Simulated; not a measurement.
LuPd3 (AuCu3-type structure)

Level of theory: DFT, PBE, scalar-relativistic, no spin polarisation; plane waves to 420 eV with PAW datasets, 8×8×8 k-mesh, Gaussian smearing of 0.05 eV. The datasets are the program's generated set soft_2.

```cif
data_structure
_symmetry_space_group_name_H-M 'P 1'
_symmetry_Int_Tables_number 1
_cell_length_a 4.0880
_cell_length_b 4.0880
_cell_length_c 4.0880
_cell_angle_alpha 90.000
_cell_angle_beta 90.000
_cell_angle_gamma 90.000
_cell_volume 68.32
loop_
_atom_site_label
_atom_site_type_symbol
_atom_site_fract_x
_atom_site_fract_y
_atom_site_fract_z
_atom_site_occupancy
Lu1 Lu 0.00000 0.00000 0.00000 1
Pd1 Pd 0.00000 0.50000 0.50000 1
Pd2 Pd 0.50000 0.50000 0.00000 1
Pd3 Pd 0.50000 0.00000 0.50000 1
```

The start was a prototype's sites filled with these elements; the Crystallography Open Database holds the compound in this structure.

| Property | Result |
| --- | --- |
| Space group | Pm-3m (No. 221) |
| Volume | 17.08 Å³/atom |
| Band gap | zero (metallic) |
| Bader charges | Lu 1.62; Pd -0.54 e |
| Formation energy from the elements (0 K, uncorrected) | -0.88 eV/atom |
| Bulk modulus (Birch–Murnaghan) | 134 GPa |
| Pressure derivative B0′ | 5.2 |

Q: Fill in the f electrons (orthogonalised atomic orbitals) (PBE).

A: Lu 14.00.

Q: Estimate the density of states at the Fermi level at this level of theory (PBE).

A: about 0.6 states/(eV·atom).

The calculation's cell holds 79 valence electrons, an odd number. Without magnetic order each band takes two, so one stays part-filled and the crystal must be a metal. (Only strong correlation, outside this picture, could make a Mott insulator of it.)

**What was measured.** A cell as deposited of cubic LuPd3 (space group Pm-3m), temperature not stated, from the Crystallography Open Database (1973), has a = 4.029 Å and 16.35 Å³/atom.

**Comparison.** The computed cell (4.088 Å, 17.08 Å³/atom) differs from the database's by +4.5 % in volume, about +1.5 % in length. PBE usually overestimates volumes by a few per cent.

These numbers lack spin–orbit coupling.

Timing: 8 of the runs behind this (PBE single point; inputs of 4 atoms) took 3.7 to 26 s of wall time each (median 4.5 s), on 2 threads of Arm Neoverse V2. Launch command: `dft run input.yaml --threads 2 --pin off --max-ram 2662MiB --backend cpu --events-out ev --progress --plain --runs-dir out`. The hosts were shared, and the program was a development build.
